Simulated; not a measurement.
VO2:

```
CELL_PARAMETERS angstrom
2.51207 -1.53360 0.00000
2.51207 1.53360 0.00000
-1.55291 0.00000 4.80323
ATOMIC_POSITIONS crystal
V 0.00000 0.00000 0.00000
O 0.26167 0.26167 0.79892
O 0.73833 0.73833 0.20108
```

The cell comes from a database or a generator and needn't be the stable form of this composition.

| Item | Value |
| --- | --- |
| Program | unnamed code |
| Task | relaxation of cell and atoms |
| Functional | PBE |
| Dispersion | D3(BJ) |
| Potentials or basis | built-in PAW |
| Cutoff | 420 eV (not typed: the program's choice for these potentials) |
| k mesh | 10 × 10 × 6 |
| Occupations | fermi-dirac, width 0.05 eV |
| Spin | collinear spin, ferromagnetic start |
| Starting moments | [2.0, 0.0, 0.0] μB |

At the start: volume 12.34 Å³/atom.

Where does the relaxation end?

It ends after 14 steps and the volume is 10.81 Å³/atom (-12.4 %); space group R-3m (No. 166, to 0.05 Å); moment 1.00 μB per cell.

The path:
```csv
step,energy change (eV),largest force (eV/Å),volume (Å³)
1,0.0000,0.5014,37.01
2,-0.0988,0.3748,34.14
3,-0.1480,0.3369,31.62
4,-0.1571,0.1953,32.66
5,-0.1603,0.0085,32.78
6,-0.1598,0.0059,32.93
7,-0.1598,0.0023,32.92
8,-0.1599,0.0001,32.90
9,-0.1503,0.0006,32.90
10,-0.1531,0.0092,32.49
11,-0.1531,0.0007,32.50
12,-0.1513,0.0005,32.50
13,-0.1517,0.0017,32.42
14,-0.1513,0.0016,32.42
```

Final structure:
```
CELL_PARAMETERS angstrom
2.48563 -1.43524 -0.03126
2.48563 1.43524 -0.03126
-1.59633 0.00000 4.56381
ATOMIC_POSITIONS crystal
V 0.00000 0.00000 0.00000
O 0.26036 0.26036 0.78063
O 0.73964 0.73964 0.21937
```

Caveat: the plane-wave basis is chosen anew once the cell has moved, so the energies of steps on either side of that aren't comparable; the pressure holds a Pulay correction of +0.8 GPa for the finite cutoff; pairwise dispersion overbinds metals, which lowers pressure and volume.

Run time: the PBE+D3(BJ) cell relaxation behind this (3 atoms in its input) took 3.8 min (wall time) on 2 threads of Intel Xeon at 2.5 GHz (Skylake/Cascade Lake), with a peak memory of 0.51 GiB. Launch command: `dft run input.yaml --threads 2 --pin off --max-ram 5632MiB --backend cpu --events-out ev --progress --plain --runs-dir out`. The host was shared, and the program was a development build.
